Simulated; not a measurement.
# Density of states of CeS

```cif
data_structure
_symmetry_space_group_name_H-M 'Fm-3m'
_symmetry_Int_Tables_number 225
_cell_length_a 5.6832
_cell_length_b 5.6832
_cell_length_c 5.6832
_cell_angle_alpha 90.000
_cell_angle_beta 90.000
_cell_angle_gamma 90.000
_cell_volume 183.56
loop_
_atom_site_label
_atom_site_type_symbol
_atom_site_symmetry_multiplicity
_atom_site_Wyckoff_symbol
_atom_site_fract_x
_atom_site_fract_y
_atom_site_fract_z
_atom_site_occupancy
Ce1 Ce 4 a 0.00000 0.00000 0.00000 1
S1 S 4 b 0.50000 0.00000 0.00000 1
```

The runs use the primitive cell with vectors (0.000, 2.842, 2.842), (2.842, 0.000, 2.842), (2.842, 2.842, 0.000) Å, to which the k mesh refers.

Structure from Materials Project entry mp-1096 (possibly hypothetical), not relaxed further.

Where the f shell is localised, expect the real compound to differ from this run without U.

Spin–orbit coupling is left out, though it moves levels of the heavy atoms by tenths of an eV or more.

Computed with DFT, PBE, all-electron LAPW, scalar-relativistic.

The runs use a Γ-centred 10×10×10 k mesh, Fermi–Dirac smearing of 0.03 eV, basis error target 0.25 meV/atom, no spin polarisation.

States per eV and cell, averaged over 0.6 eV, from -5.8 to 0.6 eV, with energies (bin centres) from the Fermi level; empty bins are left out. The partial columns, the largest 3 alone, are projections on Löwdin-orthogonalised atomic shells (those that the program's projection atoms carry: the occupied ones and, for some elements, an empty d or f shell; other empty shells have no column), summed over atoms of an element. Weights on diffuse s and p shells depend on that basis and aren't pure angular character.

| E (eV) | total | Ce 4f | S 3p | Ce 5d |
| --- | --- | --- | --- | --- |
| -5.6 | 0.75 | 0.01 | 0.46 | 0.17 |
| -5.0 | 1.91 | 0.03 | 1.26 | 0.39 |
| -4.4 | 3.30 | 0.06 | 2.32 | 0.77 |
| -3.8 | 3.77 | 0.15 | 2.81 | 0.59 |
| -3.2 | 0.27 | 0.03 | 0.22 | 0.02 |
| -2.0 | 0.02 | 0.00 | 0.00 | 0.02 |
| -1.4 | 0.33 | 0.04 | 0.02 | 0.27 |
| -0.8 | 0.89 | 0.29 | 0.03 | 0.53 |
| -0.2 | 2.63 | 1.86 | 0.03 | 0.65 |
| 0.4 | 19.24 | 18.45 | 0.06 | 0.61 |

(1) Which of the resolved shells contributes most within 0.3 eV of the Fermi level?

(2) Where is the centre of the filled Ce 4f states between -14 eV and the top of the filled states?

Results:

(1) Ce 4f, with 90 % of all states there; Ce 5d follows with 8 %.

(2) -0.75 eV from the Fermi level.

Timing: the run behind this (2 atoms in its input) needed 22 s on one thread (processor not recorded). Command: `dft run input.yaml --threads 1 --pin off --max-ram 3072MiB --backend cpu --events-out ev --progress --plain --runs-dir out`. The program was a development build.
